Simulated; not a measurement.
Relaxed sheet of SnS$_{2}$:

```yaml
crystal:
  lattice:
    - [3.66465, 0.00000, 0.00000]
    - [-1.83232, 3.17368, 0.00000]
    - [0.00000, 0.00000, 31.91554]
  periodic: [true, true, false]
  atoms:
    - { symbol: S, position: [0.00000, 0.00000, 0.45351] }
    - { symbol: Sn, position: [0.33333, 0.66667, 0.50001] }
    - { symbol: S, position: [0.66667, 0.33333, 0.54652] }
```

Method: DFT PBE+D3(BJ), scalar-relativistic, plane waves, PAW. Settings: cutoff 420 eV, Γ-centred mesh 9×9×1 on the computed 3-atom cell, Gaussian smearing of 0.02 eV; no spin polarisation. No periodic images along c.

Atoms relax at each strain; stress is positive in compression. Unstrained: gap 1.64 eV, thickness 2.968 Å.

Task: Which strain in the plane gives ΔE (meV/cell) = 11.1, σxx (N/m) = 1.59, σyy (N/m) = 0.34?

Result: Strain along x (y held) of -2 %. Stress that grows in proportion gives ΔE = ½σεA, with A = 11.63 Å² unstrained, so ε is about -1.9 %; positive stress means squeezing. The gap is then 1.44 eV.

An odd mesh misses points on the zone edge, so a gap read on it can be too wide.

The reference crystal is a form of SnS2, which isn't its usual structure.

Wall time of the runs, where recorded: PBE+D3(BJ) relaxation (3 runs, 3 atoms), 22 to 33 s each on one thread; PBE+D3(BJ) cell relaxation (2 runs, 3 to 6 atoms), 38 to 44 s each on 2 to 4 threads. They ran on Arm Neoverse V1 or Arm Neoverse V2 (where recorded). The times give a sense of scale, and aren't a controlled comparison. Some hosts were shared, and the program was a development build.
